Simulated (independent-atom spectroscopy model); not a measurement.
Model calculation of the refractive index n = 1 − δ + i β from Henke atomic scattering factors, independent atoms; the tables cover 30 eV to 30 keV.

The intended calculation: Mo₆PbS₈, density 6.177 g/cm³, photon energy 2984.3 eV.

Task: The run returned δ = 1.096e-01 and β = 3.813e-02. What was wrong with the input?

Result: The density was typed in kg/m³, 1000 times too large, and δ and β scale with it. The sound input gives δ = 1.096e-04 and β = 3.813e-05. The typed input was:

```yaml
formula: Mo6PbS8
density: 6177   # g/cm3
photon_energy: 2984.3   # eV
```
